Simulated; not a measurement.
Input and command of a calculation (plane waves; scalar-relativistic PAW potentials unless the input names others):

```yaml
crystal:
  lattice:
    - [3.2730311765, 0.0, 0.0]
    - [-1.6365155882, 2.8345281462, 0.0]
    - [0.0, 0.0, 6.7564517746]
  atoms:
    - { symbol: Ti, position: [0.0, 0.0, 0.0] }
    - { symbol: Cl, position: [0.3333333333, 0.6666666667, 0.2363032854] }
    - { symbol: Cl, position: [0.6666666667, 0.3333333333, 0.7636967146] }
basis:
  ecutwfc: 420
kpoints:
  mp_grid: { grid: [15, 15, 8] }
hamiltonian:
  xc: pbe
  dispersion: d3bj
scf:
  occupations: { method: fermi_dirac, width: 0.3 }
  n_extra_bands: 0
  max_iter: 60
output:
  forces: true
  eigenvalues: true
  stress: true
```

```bash
dft run input.yaml --threads 1 --pin off --max-ram 2560MiB --backend cpu --events-out ev --progress --plain --runs-dir out
```

**Question.** What will the program do with this input?

**Answer.** The program refuses it, because of too few bands (scf.n_extra_bands: not typed → 0). Also changed, but not at fault: scf.occupations: {"method": "gaussian", "width": 0.1} → {"method": "fermi_dirac", "width": 0.3}. With the sound run's settings it is accepted.

Abridged log:
```
Error: inconsistent input (scf.n_extra_bands, scf.occupations.method): n_bands = 13 leaves no empty band above the 13 bands per channel that the deck's 26 electrons occupy, and the occupations search for the Fermi level (a smearing at a finite width, or tetrahedra): a level found among occupied bands alone can fill a metal as an insulator; raise scf.n_extra_bands until at least 14 bands are solved (omitted, it auto-derives to 18) (see scf.n_extra_bands in the input reference)
```